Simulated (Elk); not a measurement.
ErAs: computed DOS

```cif
data_structure
_symmetry_space_group_name_H-M 'Fm-3m'
_symmetry_Int_Tables_number 225
_cell_length_a 5.7485
_cell_length_b 5.7485
_cell_length_c 5.7485
_cell_angle_alpha 90.000
_cell_angle_beta 90.000
_cell_angle_gamma 90.000
_cell_volume 189.96
loop_
_atom_site_label
_atom_site_type_symbol
_atom_site_symmetry_multiplicity
_atom_site_Wyckoff_symbol
_atom_site_fract_x
_atom_site_fract_y
_atom_site_fract_z
_atom_site_occupancy
Er1 Er 4 b 0.50000 0.00000 0.00000 1
As1 As 4 a 0.00000 0.00000 0.00000 1
```

The runs use the primitive cell with vectors (0.000, 2.874, 2.874), (2.874, 0.000, 2.874), (2.874, 2.874, 0.000) Å, to which the k mesh refers.

Structure from Materials Project entry mp-1688 (possibly hypothetical), not relaxed further.

Semilocal functionals without a Hubbard term describe localised f shells poorly; where the shell is localised, the real material differs.

Runs of this kind can end on a higher state of the open shell or of the magnetic order, so this needn't be the ground state of the method.

Spin–orbit coupling is left out, though it moves levels of the heavy atoms by tenths of an eV or more.

Computed with DFT, PBE, all-electron APW+lo, Dirac cores, scalar-relativistic bands in Elk 11.2.3 with local patches.

Sampling and basis: a Γ-centred 10×10×10 k mesh, Fermi–Dirac smearing of 0.0272 eV, R·Kmax = 8 on the mean sphere radius, lmax = 10, spin-polarised from start moments Er1 up, ending with a cell moment of 2.76 μB; no run of a second program bears this one out, and levels, gaps and moments can depend on Elk's basis and start.

States per eV and cell, averaged over 0.4 eV, from -10.9 to 6.6 eV, with energies (bin centres) from the Fermi level; empty bins are left out. The partial columns, the largest 5 alone, are parts inside the muffin-tin spheres by angular momentum, or the part between the spheres (interstitial), summed over atoms of an element and both spins.

| E (eV) | spin-up | spin-down | Er f | interstitial | Er d | As p | As s |
| --- | --- | --- | --- | --- | --- | --- | --- |
| -10.8 | 0.02 | 0.01 | 0.00 | 0.01 | 0.00 | 0.00 | 0.02 |
| -10.4 | 0.13 | 0.10 | 0.00 | 0.08 | 0.00 | 0.00 | 0.13 |
| -10.1 | 0.32 | 0.26 | 0.00 | 0.18 | 0.00 | 0.00 | 0.36 |
| -9.7 | 1.10 | 0.96 | 0.01 | 0.57 | 0.04 | 0.00 | 1.36 |
| -9.3 | 1.00 | 1.16 | 0.01 | 0.57 | 0.05 | 0.00 | 1.46 |
| -8.9 | 0.02 | 0.11 | 0.00 | 0.03 | 0.00 | 0.00 | 0.09 |
| -4.3 | 0.01 | 0.00 | 0.00 | 0.01 | 0.00 | 0.00 | 0.00 |
| -3.9 | 0.14 | 0.07 | 0.00 | 0.11 | 0.01 | 0.06 | 0.00 |
| -3.5 | 0.48 | 0.28 | 0.06 | 0.39 | 0.04 | 0.20 | 0.01 |
| -3.1 | 2.52 | 0.61 | 1.79 | 0.72 | 0.08 | 0.40 | 0.02 |
| -2.7 | 4.49 | 0.77 | 3.82 | 0.76 | 0.08 | 0.46 | 0.02 |
| -2.3 | 6.46 | 0.56 | 5.85 | 0.62 | 0.06 | 0.38 | 0.01 |
| -2.0 | 5.70 | 0.45 | 5.05 | 0.58 | 0.09 | 0.36 | 0.01 |
| -1.6 | 2.14 | 1.50 | 1.30 | 1.11 | 0.28 | 0.83 | 0.01 |
| -1.2 | 1.63 | 2.38 | 0.80 | 1.41 | 0.46 | 1.23 | 0.00 |
| -0.8 | 1.22 | 5.41 | 4.66 | 0.87 | 0.27 | 0.76 | 0.00 |
| -0.4 | 0.68 | 4.02 | 3.60 | 0.48 | 0.13 | 0.44 | 0.00 |
| 0.0 | 0.31 | 4.61 | 4.32 | 0.29 | 0.09 | 0.19 | 0.00 |
| 0.4 | 0.12 | 4.12 | 3.73 | 0.24 | 0.08 | 0.16 | 0.00 |
| 0.7 | 0.07 | 1.10 | 0.93 | 0.11 | 0.04 | 0.08 | 0.00 |
| 1.1 | 0.10 | 0.12 | 0.03 | 0.09 | 0.05 | 0.03 | 0.00 |
| 1.5 | 0.17 | 0.13 | 0.02 | 0.14 | 0.09 | 0.03 | 0.00 |
| 1.9 | 0.25 | 0.19 | 0.02 | 0.21 | 0.14 | 0.04 | 0.00 |
| 2.3 | 0.36 | 0.28 | 0.02 | 0.31 | 0.23 | 0.05 | 0.00 |
| 2.7 | 0.46 | 0.39 | 0.02 | 0.40 | 0.32 | 0.06 | 0.01 |
| 3.1 | 0.58 | 0.48 | 0.03 | 0.49 | 0.40 | 0.07 | 0.01 |
| 3.4 | 0.68 | 0.62 | 0.03 | 0.58 | 0.51 | 0.08 | 0.02 |
| 3.8 | 0.66 | 0.67 | 0.03 | 0.57 | 0.56 | 0.06 | 0.03 |
| 4.2 | 0.92 | 0.67 | 0.02 | 0.62 | 0.72 | 0.06 | 0.03 |
| 4.6 | 1.39 | 1.04 | 0.03 | 0.88 | 1.13 | 0.09 | 0.04 |
| 5.0 | 1.74 | 1.40 | 0.03 | 1.08 | 1.53 | 0.12 | 0.05 |
| 5.4 | 1.28 | 1.68 | 0.02 | 0.95 | 1.54 | 0.14 | 0.04 |
| 5.8 | 1.08 | 1.17 | 0.02 | 0.69 | 1.20 | 0.15 | 0.04 |
| 6.1 | 1.43 | 1.17 | 0.03 | 0.81 | 1.34 | 0.18 | 0.07 |
| 6.5 | 1.05 | 1.51 | 0.03 | 0.86 | 1.17 | 0.18 | 0.10 |

Task: Which of the resolved shells contributes most within 0.3 eV of the Fermi level?

Result: Er f, with 88 % of all states there; As p follows with 4 %.

Task: Where is the centre of the filled Er f states between -15 eV and the top of the filled states?

Result: -1.67 eV from the Fermi level.

Run time: the Elk run behind this (2 atoms in its input) needed 4.9 min (wall time) on one thread of Intel Xeon Platinum 8488C (Sapphire Rapids). Launch command: `OMP_NUM_THREADS=1 elk`. The host was shared with other jobs, which can slow a run.
